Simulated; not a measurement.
**TaO2: from a guess to a relaxed structure**

Theory: DFT PBE, scalar-relativistic, plane waves, PAW. Cutoff 420 eV, Gaussian smearing, Γ-centred meshes. Cell and atoms relax first on a coarse mesh and then on a finer one. In between, the cell is made exact in the group found at 0.06 Å. In metals the finer mesh still leaves noise of several meV/atom or more. The steps can't lower the symmetry of their start. No spin polarisation in the relaxation; trial moments died out in a coarse test.

Recipe of this trial structure of TaO2: random cell by space group and Wyckoff sites (P6mm, No. 183). Its size is a rough estimate.

```
Ta O
1.0
     3.36566    0.00000    0.00000
    -1.68283    2.91475    0.00000
     0.00000    0.00000    3.40379
Ta O
1 2
Direct
  0.00000 0.00000 0.30951
  0.33333 0.66667 0.57001
  0.66667 0.33333 0.57001
```

Formation energies are uncorrected and refer to the elements' standard structures at the same level (O₂ as a molecule).

Task: Which structure results?

Result: The symmetry stays P6mm (No. 183). The volume per atom grows by 11.8 %, from 11.1 to 12.4 Å³. The shortest distance goes from 1.94 Å (O–O) to 2.11 Å (O–O). The ratio c/a of the conventional cell changes by a factor of 0.87. The energy falls by about 1.1 eV/atom (the start's value is from the coarse mesh). The end is written in a standard setting, so origin, axes and order of atoms can differ from the start's. Conventional cell: a = 3.662 Å, c = 3.216 Å. Around Ta lie 6 O at 2.12 Å; O has 3 O at 2.11 Å and 3 Ta at 2.12 Å.

```
CELL_PARAMETERS angstrom
3.66175 0.00000 0.00000
-1.83087 3.17117 0.00000
0.00000 0.00000 3.21628
ATOMIC_POSITIONS crystal
Ta 0.00000 0.00000 0.45388
O 0.33333 0.66667 0.49782
O 0.66667 0.33333 0.49782
```

Task: How does it come out in energy, and is it a metal?

Result: The formation energy is −1.62 eV/atom and the gap on the 12×12×14 mesh of the 3-atom cell is 0 eV (a metal).

The last run used Gaussian smearing of 0.10 eV. These runs have no spin–orbit coupling, which can matter for Ta. An odd number of electrons in the primitive cell allows no gap without spin; a larger cell or a magnetic state could open one. Symmetry constrained the relaxation, so the result can be a saddle point. In all, the 3 runs took 110 s on 1 thread of Arm Neoverse V1 (shared host). Another cell of TaO2 relaxed alike, in P4_2/mnm (a Materials Project cell), lies 0.94 eV/atom lower, so this cell isn't the stable form at this level.
